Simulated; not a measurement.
Field gradients at the nuclei in P₃N₅

The cell is an entry of the Crystallography Open Database (COD), its atoms then relaxed with PBE in this cell.

```cif
data_P3N5
_symmetry_space_group_name_H-M 'Cc'
_symmetry_Int_Tables_number 9
_cell_length_a 8.1208
_cell_length_b 5.8343
_cell_length_c 9.1600
_cell_angle_alpha 90.000
_cell_angle_beta 115.809
_cell_angle_gamma 90.000
loop_
_atom_site_label
_atom_site_type_symbol
_atom_site_symmetry_multiplicity
_atom_site_Wyckoff_symbol
_atom_site_fract_x
_atom_site_fract_y
_atom_site_fract_z
P1 P 4 a 0.5031 0.0221 0.0026
P3 P 4 a 0.6356 0.7017 0.3115
P5 P 4 a 0.3636 0.2969 0.1971
N7 N 4 a 0.9939 0.0050 0.2667
N9 N 4 a 0.6473 0.8656 0.4524
N11 N 4 a 0.3697 0.1534 0.0555
N13 N 4 a 0.6404 0.8502 0.1519
N15 N 4 a 0.3534 0.1310 0.3472
```

One atom of each set is listed; the run and its k-mesh use a cell of 16 atoms with edges of 5.00, 5.00, 9.16 Å.

The numbers come from a DFT calculation (r2SCAN, plane waves and PAW, scalar-relativistic, 500 eV cutoff, Γ-centred 6×6×4 k-points, Fermi–Dirac smearing 0.02 eV).

V_zz is the principal component of the electric field gradient with the largest magnitude, η = (V_xx − V_yy)/V_zz and C_Q = eQV_zz/h.

14N: I = 1, Q = 20.44 mb. Q values from Pyykkö, Mol. Phys. 116, 1328 (2018).

```tsv
site	atoms	first shell	V_xx, V_yy, V_zz (10²¹ V/m²)	η	C_Q (MHz)
P1	2	4 N at 1.57–1.67 Å	1.08, 3.97, -5.05	0.57	–
P3	2	4 N at 1.55–1.71 Å	-0.18, -4.41, 4.59	0.92	–
P5	2	4 N at 1.55–1.71 Å	-0.45, -4.23, 4.68	0.81	–
N7	2	2 P at 1.55 Å, angle 169°	-2.25, -5.05, 7.30	0.38	3.61
N9	2	2 P at 1.58 Å, angle 135°	-2.11, -3.97, 6.07	0.31	3.00
N11	2	2 P at 1.56–1.57 Å, angle 143°	-2.39, -3.89, 6.28	0.24	3.10
N13	2	3 P at 1.67–1.71 Å	4.04, 4.16, -8.20	0.02	-4.05
N15	2	3 P at 1.67–1.71 Å	3.89, 4.22, -8.11	0.04	-4.01
```

At N9 and N11 V_zz runs parallel to the line that joins its two neighbours (within 2°) in each case. At N13 and N15 V_zz stands upright on the plane through its three neighbours (within 4°) in each case. At N7 V_zz points along the line of its two bonds (within 2°).

P has no stable isotope with a ground-state quadrupole moment in the table, so no C_Q is given.

The largest force is 0.3 eV/Å, so the atoms aren't at the calculated equilibrium and relaxing them would move these values. The database positions were far from equilibrium, so the relaxed structure may not be the compound's real one.

Hardware: 1 thread of Intel Xeon Platinum 8375C CPU @ 2.90GHz (Ice Lake) (x86_64; 2 cores open to the job, memory cap 2.5 GiB, no GPU), a shared host with a load of 0.7 a core. Wall time 91 s, CPU time 91 s, peak memory 1.1 GiB.
